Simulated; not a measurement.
## Calculated 17O NMR of the central transition for LaH3O3

Cell: a computed structure from the Materials Project (it need not be an observed phase), taken as it stands.

```cif
data_LaH3O3
_symmetry_space_group_name_H-M 'P2_1/m'
_symmetry_Int_Tables_number 11
_cell_length_a 6.5153
_cell_length_b 3.8330
_cell_length_c 6.5324
_cell_angle_alpha 90.000
_cell_angle_beta 119.887
_cell_angle_gamma 90.000
loop_
_atom_site_label
_atom_site_type_symbol
_atom_site_symmetry_multiplicity
_atom_site_Wyckoff_symbol
_atom_site_fract_x
_atom_site_fract_y
_atom_site_fract_z
La La 2 e 0.8333 0.7500 0.1674
H3 H 2 e 0.7742 0.7500 0.6424
H4 H 2 e 0.3635 0.7500 0.2221
H5 H 2 e 0.3593 0.7500 0.6328
O9 O 2 e 0.8900 0.7500 0.8088
O10 O 2 e 0.4174 0.7500 0.1086
O11 O 2 e 0.1921 0.7500 0.5808
```

One atom of each set is listed.

The numbers come from a DFT calculation (PBE, plane waves and PAW, with spin–orbit coupling, 420 eV cutoff, Γ-centred 4×6×4 k-points, Fermi–Dirac smearing 0.02 eV).

17O has I = 5/2 and Q = -25.58 mb (Pyykkö 2018); at 14.1 T its Larmor frequency is ν₀ = 81.4 MHz. Only the quadrupole interaction is simulated: positions count from each site's isotropic chemical shift, and J coupling is left out, as are shift anisotropy and dipolar coupling, which fast spinning averages.

Q: Give C_Q, η, the quadrupolar product P_Q = |C_Q|(1 + η²/3)^½, the second-order isotropic shift and the breadth of the pattern (fast magic-angle spinning) for each O site.

A: 

```
site                              first shell  C_Q (MHz)     η  P_Q (MHz)  δ_QIS (ppm)  breadth (kHz)
  O9  1 H at 0.97 Å; also 3 La at 2.55–2.58 Å      -7.70  0.05       7.70        -53.7           9.52
 O10  1 H at 0.97 Å; also 3 La at 2.54–2.58 Å      -7.68  0.06       7.68        -53.4           9.48
 O11  1 H at 0.97 Å; also 3 La at 2.54–2.58 Å      -7.71  0.05       7.71        -53.9           9.54
```

δ_QIS = −(ν_Q²/30ν₀²)[I(I+1) − 3/4](1 + η²/3) × 10⁶ ppm with ν_Q = 3|C_Q|/[2I(2I−1)]; it falls as 1/B₀² in ppm, and the breadth as 1/B₀ in kHz.

At O9, O10 and O11 V_zz points along its bond to H (within 3°) in each case.

The run behind this (14 atoms in its input) took 90 s of wall time on one thread of Intel Xeon 6975P-C (Granite Rapids). Launch command: `dft run input.yaml --threads 1 --pin off --max-ram 2560MiB --backend cpu --events-out ev --progress --plain --runs-dir out`. The host was shared with other jobs. The program was a development build.
